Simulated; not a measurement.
The system is BN.

```
N B
1.0
     2.49824    0.00000    0.00000
    -1.24912    2.16354    0.00000
     0.00000    0.00000    6.63570
N B
2 2
Direct
  0.66667 0.33333 0.25000
  0.33333 0.66667 0.75000
  0.66667 0.33333 0.75000
  0.33333 0.66667 0.25000
```

```yaml
Program: an electronic-structure code
Task: relaxation of cell and atoms
Functional: RPBE
Potentials_or_basis: built-in PAW
Cutoff: "420 eV (not typed: the program's choice for these potentials)"
k_mesh: 12 × 12 × 4
Occupations: fermi-dirac, width 0.05 eV
Spin: no spin polarisation
```

At the start: volume 8.97 Å³/atom.

How do energy, volume and symmetry change on relaxing?

It ends after 32 steps and the volume is 13.30 Å³/atom (+48.3 %); space group P6_3/mmc (No. 194, to 0.05 Å).

The path:
```
step  energy change (eV)  largest force (eV/Å)  volume (Å³)
   1              0.0000                0.0000        35.87
   2             -0.0551                0.0000        38.08
   3             -0.0676                0.0000        40.12
   4             -0.0671                0.0000        40.30
   5             -0.1063                0.0000        40.30
   6             -0.1189                0.0000        41.96
   7             -0.1181                0.0000        43.79
   8             -0.1172                0.0000        43.96
   9             -0.1432                0.0000        43.96
  10             -0.1458                0.0000        45.47
  11             -0.1422                0.0000        46.77
  12             -0.1430                0.0000        46.60
  13             -0.1567                0.0000        46.60
  14             -0.1561                0.0000        47.80
  15             -0.1536                0.0000        48.69
  16             -0.1539                0.0000        48.59
  17             -0.1624                0.0000        48.59
  18             -0.1610                0.0000        49.53
  19             -0.1592                0.0000        50.15
  20             -0.1594                0.0000        50.10
  21             -0.1650                0.0000        50.10
  22             -0.1634                0.0000        50.87
  23             -0.1623                0.0000        51.28
  24             -0.1662                0.0000        51.28
  25             -0.1655                0.0000        51.64
  26             -0.1641                0.0000        52.15
  27             -0.1668                0.0000        52.15
  28             -0.1656                0.0000        52.69
  29             -0.1654                0.0000        52.76
  30             -0.1672                0.0000        52.76
  31             -0.1662                0.0000        53.20
  32             -0.1673                0.0000        53.20
```

Final structure:
```yaml
crystal:
  lattice:
    - [2.52414, 0.00000, 0.00000]
    - [-1.26207, 2.18597, 0.00000]
    - [0.00000, 0.00000, 9.64189]
  atoms:
    - { symbol: N, position: [0.66667, 0.33333, 0.25000] }
    - { symbol: N, position: [0.33333, 0.66667, 0.75000] }
    - { symbol: B, position: [0.66667, 0.33333, 0.75000] }
    - { symbol: B, position: [0.33333, 0.66667, 0.25000] }
```

Caveat: the volume moved by over 15 %; the plane-wave basis is chosen anew once the cell has moved, so the energies of steps on either side of that aren't comparable; the pressure holds a Pulay correction of +0.4 GPa for the finite cutoff; this functional lacks dispersion, which binds the layers, so the pressure and a relaxed spacing across them are unreliable, and here the layers came unbound; the volume moved by +48 % from the deposited cell, more than functionals usually miss; the PAW data sets come from PBE, with cores solved anew for the run's functional, which leaves a small shift of forces and pressure.

Run time: the RPBE cell relaxation behind this (4 atoms in its input) needed 1.7 min of wall time on 2 threads of Intel Xeon at 2.5 GHz (Skylake/Cascade Lake), with a peak memory of 0.36 GiB. Launch command: `dft run input.yaml --threads 2 --pin off --max-ram 5632MiB --backend cpu --events-out ev --progress --plain --runs-dir out`. The host was shared, and the program was a development build.
